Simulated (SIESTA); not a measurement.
Runs of SIESTA 5.4.2 on CuO (Tenorite). It takes space group Cc (No. 9, monoclinic). Conventional cell: a = 4.689 Å, b = 3.427 Å, c = 5.132 Å, α = 90.00°, β = 99.65°, γ = 90.00°. Cu (site symmetry 1) has 4 O at 1.91 to 2.02 Å as nearest neighbours. O (site symmetry 1) has 4 Cu at 1.91 to 2.02 Å as nearest neighbours. 

```tsv
level	potentials or basis	gap on the mesh (eV)	pressure (GPa)	largest force (eV/Å)
AM05	PseudoDojo 0.4 standard (PBEsol files), DZP (energy shift 0.003 Ry; two zetas on semicore shells)	none	-1.2	0.77
vdW-DF-cx	PseudoDojo 0.4 standard (PBE files), DZP (energy shift 0.003 Ry; two zetas on semicore shells)	none	0.9	(b)
BLYP	PseudoDojo 0.4 standard (PBE files), DZP (energy shift 0.003 Ry; two zetas on semicore shells)	none	(a)	0.86
PBEsol	PseudoDojo 0.4 standard (PBEsol files), DZP (energy shift 0.003 Ry; two zetas on semicore shells)	none	-1.5	(c)
```

Alike in all rows: task band structure; no spin polarisation; cell as given; k mesh 10 × 10 × 5; smearing fermi-dirac 0.05 eV; grid cutoff 800 Ry; energy shift 0.003 Ry.

**Question.** Fill in the values left out.

**Answer.** (a) 13.6; (b) 0.81; (c) 0.78.

Caveats: short orbitals over semicore shells can move pressures by several GPa; the basis of atomic orbitals isn't converged, which shifts pressures, moduli and gaps; the run has no spin polarisation; semilocal functionals often make such compounds metallic where correlation or magnetic order opens a gap, which also shifts bond lengths; the potentials were made for another functional, which shifts forces and pressure (some runs).

A gap of «none» marks a metal or a gap under the smearing width.

Wall time of the runs with 4 atoms in the input: PBEsol band structure, 2.1 min; AM05 band structure, 2.6 min; BLYP band structure, 2.9 min; vdW-DF-cx band structure, 4.3 min. They ran on one thread of Intel Xeon at 2.5 GHz (Skylake/Cascade Lake). Launch command of the longest: `siesta < CuO.fdf > CuO.out 2>&1`. This isn't a like-for-like benchmark. The hosts were shared, so the times are rough.
